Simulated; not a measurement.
A 12-atom cell of H6PbCNI3 (Pm) from a materials database at its r2SCAN+rVV10 geometry, run at 2 levels of theory. No magnetic order and no zero-point or thermal motion.

The PBE+SOC input:
```yaml
crystal:
  lattice:
    - [6.3472609664, 0.0, 0.1149428824]
    - [0.0, 6.2631947346, 0.0]
    - [0.0691004156, 0.0, 6.3558948848]
  atoms:
    - { symbol: H, position: [0.8286858576, 0.8571439172, -0.0091561046] }
    - { symbol: H, position: [0.9560680588, 0.0, 0.7799052751] }
    - { symbol: H, position: [0.2077415341, 0.1329988433, 1.0284397395] }
    - { symbol: H, position: [0.0922380983, 0.0, 0.2240212626] }
    - { symbol: H, position: [0.2077415341, 0.8670011567, 1.0284397395] }
    - { symbol: H, position: [0.8286858576, 0.1428560828, -0.0091561046] }
    - { symbol: Pb, position: [0.4815404857, 0.5, 0.4881384] }
    - { symbol: C, position: [0.9173143313, 0.0, 0.9476489058] }
    - { symbol: I, position: [0.4336643577, 0.5, 0.9858561572] }
    - { symbol: I, position: [0.9636932528, 0.5, 0.438498879] }
    - { symbol: I, position: [0.4427739492, 0.0, 0.5289404042] }
    - { symbol: "N", position: [0.1178586828, 0.0, 0.0641244463] }
kpoints:
  mp_grid: { grid: [4, 4, 4] }
  band_path:
    path:
      - [0.0, 0.0, 0.0]
      - [0.0, -0.5, 0.0]
      - [0.0, -0.5, -0.5]
      - [0.0, 0.0, -0.5]
      - [-0.5, 0.0, -0.5]
      - [-0.5, -0.5, -0.5]
      - [-0.5, -0.5, 0.0]
      - [-0.5, 0.0, 0.0]
      - [0.4375, 0.440104, -0.473958]
    npoints: 1
hamiltonian:
  xc: pbe
scf:
  occupations: { method: fixed }
  n_extra_bands: 14
magnetization:
  noncollinear: true
  spin_orbit: true
output:
  forces: true
  stress: true
  eigenvalues: true
  write_density: true
  write_potential: true
  elf: true
  volumetric_format: npy
```

Main results, then, where recorded, the levels near the gap in eV from the Fermi energy (columns number the bands from 0), one row a point of the path (Γ, Z, D, B, A, E, C₂, Y₂, (0.438, 0.440, -0.474)):
```
Crystal: 12 atoms, lattice volume = 252.623 Å³
Symmetry: 2 space group operations + 2 with time reversal
Magnetic group: BNS 6.19 (UNI 26)
```
```
Basis set: ecut = 420 eV, 4941 PW (Γ)
Bands: 94, of which v1, the nominal top of the filled ones, is band 80 counted from 1 (79 counted from 0)
k-points: 30 of 64 (time reversal used)
Free energy (F): -35227.691666 eV
Fermi energy:    3.481491 eV
--- Forces (eV/Å), atoms counted from 1 ---
  atom   1  H     -0.11879    -0.16021      0.04022
  atom   2  H       0.02997      0.00000    -0.19950
  atom   3  H       0.19523      0.28757    -0.06827
  atom   4  H     -0.01852      0.00000      0.31207
  atom   5  H       0.19523    -0.28757    -0.06827
  atom   6  H     -0.11879      0.16021      0.04022
  atom   7  Pb      0.04366      0.00000    -0.00039
  atom   8  C       0.13435      0.00000      0.09207
  atom   9  I     -0.03747      0.00000      0.01045
  atom  10  I     -0.00482      0.00000    -0.01872
  atom  11  I     -0.02986      0.00000      0.00747
  atom  12  N     -0.27024      0.00000    -0.14736
--- Stress (GPa, compression-positive) ---
        1.274863       0.000000      -0.095021
        0.000000       1.454228       0.000000
       -0.095021       0.000000       1.559378
  P = ⅓ Tr σ = 1.4295 GPa (14.295 kbar)
```
```tsv
band_72	band_73	band_74	band_75	band_76	band_77	band_78	band_79	band_80	band_81	band_82	band_83	band_84	band_85
-1.537	-1.537	-1.200	-1.200	-1.006	-1.006	-0.866	-0.866	3.316	3.316	3.870	3.870	4.598	4.598
-1.402	-1.402	-1.293	-1.293	-0.990	-0.990	-0.710	-0.710	2.029	2.029	4.242	4.242	4.774	4.774
-1.373	-1.373	-1.174	-1.174	-0.970	-0.970	-0.384	-0.384	1.249	1.249	2.391	2.391	4.571	4.571
-1.503	-1.503	-1.290	-1.290	-1.009	-1.009	-0.798	-0.798	1.953	1.953	3.991	3.991	4.640	4.640
-1.531	-1.531	-1.233	-1.233	-0.835	-0.835	-0.396	-0.396	1.298	1.298	2.431	2.431	4.488	4.488
-1.417	-1.417	-0.783	-0.783	-0.611	-0.611	0.000	0.000	0.550	0.550	1.969	1.969	2.070	2.070
-1.575	-1.575	-1.189	-1.189	-0.804	-0.804	-0.214	-0.214	1.281	1.281	2.450	2.450	4.575	4.575
-1.493	-1.493	-1.211	-1.211	-1.082	-1.082	-0.718	-0.718	2.079	2.079	3.800	3.800	4.436	4.436
-1.427	-1.405	-0.853	-0.772	-0.656	-0.625	-0.196	-0.073	0.537	0.923	1.916	2.083	2.213	2.369
```

With PBE+SOC the valence top lies at E and the conduction bottom at k = (0.438, 0.440, -0.474), 0.54 eV higher; the smallest vertical gap, at E, is 0.55 eV. Least and direct gap differ so little that the kind isn't settled.

Task: In the first input these blocks are replaced (the band path and keys that only write files left aside):
```yaml
hamiltonian:
  xc: r2scan
scf:
  occupations: { method: fixed }
  n_extra_bands: 7
```
(magnetization left out)
What comes out?

Result:
```
Basis set: ecut = 500 eV, 6435 PW (Γ)
Bands: 47, of which v1, the nominal top of the filled ones, is band 40 counted from 1 (39 counted from 0)
k-points: 30 of 64 (time reversal used)
Free energy (F): -35242.332907 eV
Fermi energy:    3.102041 eV
--- Forces (eV/Å), atoms counted from 1 ---
  atom   1  H       0.02508      0.03807    -0.01003
  atom   2  H     -0.00840      0.00000      0.04654
  atom   3  H     -0.01871    -0.02507      0.00617
  atom   4  H       0.00709      0.00000    -0.04276
  atom   5  H     -0.01871      0.02507      0.00617
  atom   6  H       0.02508    -0.03807    -0.01003
  atom   7  Pb      0.00423      0.00000      0.00067
  atom   8  C     -0.01333      0.00000    -0.00764
  atom   9  I     -0.00172      0.00000      0.00105
  atom  10  I     -0.00546      0.00000      0.00060
  atom  11  I     -0.00211      0.00000    -0.00260
  atom  12  N       0.00703      0.00000      0.01185
--- Stress (GPa, compression-positive) ---
        0.519780       0.000000       0.002525
        0.000000       0.509162       0.000000
        0.002526       0.000000       0.529794
  P = ⅓ Tr σ = 0.5196 GPa (5.196 kbar)
```
```tsv
band_36	band_37	band_38	band_39	band_40	band_41	band_42
-1.341	-1.273	-1.174	-1.063	3.895	4.875	5.088
-1.357	-1.280	-1.113	-0.777	2.699	4.793	5.359
-1.534	-1.296	-0.964	-0.422	2.304	2.371	5.176
-1.464	-1.237	-1.177	-0.834	2.574	4.585	5.368
-1.442	-1.383	-0.746	-0.496	2.319	2.445	5.143
-0.996	-0.779	-0.777	0.000	1.935	1.984	2.136
-1.443	-1.321	-0.765	-0.276	2.384	2.416	5.128
-1.408	-1.334	-1.196	-0.790	2.727	4.379	5.107
-1.009	-0.816	-0.797	-0.110	1.885	2.145	2.418
```
r2SCAN gives an indirect gap of 1.88 eV, from E to k = (0.438, 0.440, -0.474); the least direct gap is 1.93 eV at E. With the atoms held, the mean pressure is +0.52 GPa (compression positive).

Totals of different functionals, or with and without spin-orbit coupling, can't be compared.

Only the levels marked +SOC include spin-orbit coupling.

Timing: 5 timed runs behind this (inputs of 12 atoms) needed 28 s to 2.3 min of wall time each (median 38 s), on one NVIDIA H100 GPU, with 2 threads of AMD EPYC 7R13 (Zen 3). For example: r2SCAN single point, 28 s; PBE band structure, 36 s; r2SCAN+rVV10 relaxation, 71 s. This isn't a like-for-like benchmark. The hosts were shared, so the times are rough. The program was a development build.
